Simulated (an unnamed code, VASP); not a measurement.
## Sn in VASP and in the unnamed code

INCAR

```
SYSTEM = Sn
PREC     = Accurate       ! precision mode
ENCUT    = 600            ! plane-wave cutoff, eV
EDIFF    = 1E-6           ! SCF threshold, eV
ISMEAR   = -1             ! smearing method
SIGMA    = 0.05           ! smearing width, eV
LREAL    = .FALSE.        ! projectors in reciprocal space
LASPH    = .TRUE.         ! aspherical terms in the spheres
NELM     = 100            ! most SCF steps
ALGO     = Fast           ! electronic algorithm
ISIF     = 3              ! what is computed and relaxed
LWAVE    = .FALSE.        ! write WAVECAR
LCHARG   = .FALSE.        ! write CHGCAR
GGA      = PE             ! functional
IBRION   = 2              ! ionic algorithm
NSW      = 40             ! ionic steps
EDIFFG   = -0.01          ! ionic threshold
```

The input KPOINTS:

```
Automatic mesh
0
G
  10 10 10
  0 0 0
```

The input POSCAR:

```
Sn
1.0
   -1.8946518192      1.8946518192      1.8946518192
    1.8946518192     -1.8946518192      1.8946518192
    1.8946518192      1.8946518192     -1.8946518192
Sn
1
Direct
    0.0000000000      0.0000000000      0.0000000000
```

File input.yaml:

```yaml
crystal:
  lattice:
    - [-1.8946518192, 1.8946518192, 1.8946518192]
    - [1.8946518192, -1.8946518192, 1.8946518192]
    - [1.8946518192, 1.8946518192, -1.8946518192]
  atoms:
    - { symbol: Sn, position: [0.0, 0.0, 0.0] }
hamiltonian:
  xc: pbe
  pseudopotentials: { kind: paw }
kpoints:
  mp_grid: { grid: [10, 10, 10] }
scf:
  occupations: { method: fermi_dirac, width: 0.05 }
output:
  forces: true
  stress: true
  eigenvalues: true
  write_density: true
  write_potential: true
  elf: true
  volumetric_format: npy
relax:
  f_tol: 0.01
  max_steps: 40
  cell: { stress_tol: 0.05 }
```

This isn't the form of Sn at room conditions, which is tetragonal (white tin).

Alike in both runs: task relaxation of cell and atoms; functional PBE; k mesh 10 × 10 × 10; occupations fermi-dirac, width 0.05 eV; no spin polarisation.

```csv
,VASP,unnamed code
version,VASP 6.6.1,unnamed code
potentials or method,"VASP PAW PBE potentials, release 64 (Sn_d)",unnamed-code PAW
plane-wave cutoff (eV),600,420
valence electrons in the cell,14,14
```

|  | VASP | unnamed code | unnamed code less VASP |
| --- | --- | --- | --- |
| gap on the k mesh at the Fermi level, each at its own relaxed structure (eV) | none | none | - |
| relaxed volume (Å³/atom) | 27.59 | 27.58 | -0.009 |
| relaxed cell length with the largest relative difference (Å) | 3.297 | 3.297 | -0.0004 |

A gap of «none» marks a metal or a gap that the smearing closes.

Caveats: the plane-wave basis is chosen anew once the cell has moved, so the energies of steps on either side of that aren't comparable (unnamed code).

How long it took:

- unnamed code: 1.6 s of wall time on 2 threads of an Arm Neoverse V2, started by `dft run input.yaml --threads 2 --pin off --max-ram 5632MiB --backend cpu --events-out ev --progress --plain --runs-dir out`.

Each time is that of a single run on a shared host, so it is rough. The unnamed code's time covers its whole relaxation, of 3 steps. The unnamed code was a development build.
